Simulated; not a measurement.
**Perturbing ZrSnF6**

Base: a measured structure from the Crystallography Open Database (COD), ions relaxed with PBE at fixed cell.

```yaml
crystal:
  lattice:
    - [6.61190, 0.00000, 0.00000]
    - [0.00000, 5.25030, 0.00000]
    - [-3.74101, 0.00000, 6.37641]
  atoms:
    - { symbol: Zr, position: [0.00000, 0.51871, 0.75000] }
    - { symbol: Zr, position: [0.00000, 0.48129, 0.25000] }
    - { symbol: Sn, position: [0.50000, 0.97832, 0.25000] }
    - { symbol: Sn, position: [0.50000, 0.02168, 0.75000] }
    - { symbol: F, position: [0.23636, 0.80359, 0.91440] }
    - { symbol: F, position: [0.76364, 0.80359, 0.58560] }
    - { symbol: F, position: [0.76364, 0.19641, 0.08560] }
    - { symbol: F, position: [0.23636, 0.19641, 0.41440] }
    - { symbol: F, position: [0.11547, 0.31261, 0.03272] }
    - { symbol: F, position: [0.88453, 0.31261, 0.46728] }
    - { symbol: F, position: [0.88453, 0.68739, 0.96728] }
    - { symbol: F, position: [0.11547, 0.68739, 0.53272] }
    - { symbol: F, position: [0.30194, 0.32153, 0.81042] }
    - { symbol: F, position: [0.69806, 0.32153, 0.68958] }
    - { symbol: F, position: [0.69806, 0.67847, 0.18958] }
    - { symbol: F, position: [0.30194, 0.67847, 0.31042] }
```

Atom numbers follow the list; atoms alike are taken as one site, whose name carries the number of the first.

The numbers come from a DFT calculation (PBE, plane waves and PAW, scalar-relativistic, 420 eV cutoff, Γ-centred 4×4×4 k-points, Fermi–Dirac smearing 0.02 eV).

Task: Variant: xy engineering shear strain of -1 %, ions relaxed. What happens to the gradients (10²¹ V/m²)?

Result: 

```tsv
site	atoms	V_zz base	η base	V_zz variant	η variant
Zr	1, 2	-5.01	0.20	-5.06	0.24
Sn	3, 4	-8.11	0.34	-8.19	0.34
F5	5, 7	7.64	0.36	7.54	0.38
F6	6, 8	7.64	0.36	7.75	0.34
F9	9, 11	6.04	0.84	6.03	0.82
F10	10, 12	6.04	0.84	6.05	0.86
F13	13, 15	9.84	0.16	9.93	0.17
F14	14, 16	9.84	0.16	9.77	0.16
```

The largest change of V_zz is on F6, from 7.64 to 7.75. The whole tensor moves most on Zr, by 0.33 along its most changed direction. In per cent, |V_zz| changes by +1 on Zr, +1 on Sn, -1 to +1 on F (all sites that start above 0.5). The number of symmetry-distinct sites goes from 5 to 8.

Without spin–orbit coupling (the program notes it for Sn and Zr) the gradients can shift by some per cent, and by up to a factor of two, as the program warns.

Time and hardware: of two timed runs behind this (inputs of 16 atoms), the shorter took 59 s of wall time and the longer 62 s, on one thread of AMD EPYC 9R45 (Zen 5). Launch command: `dft run input.yaml --threads 1 --pin off --max-ram 3072MiB --backend cpu --events-out ev --progress --plain --runs-dir out`. The hosts were shared, and the program was a development build.
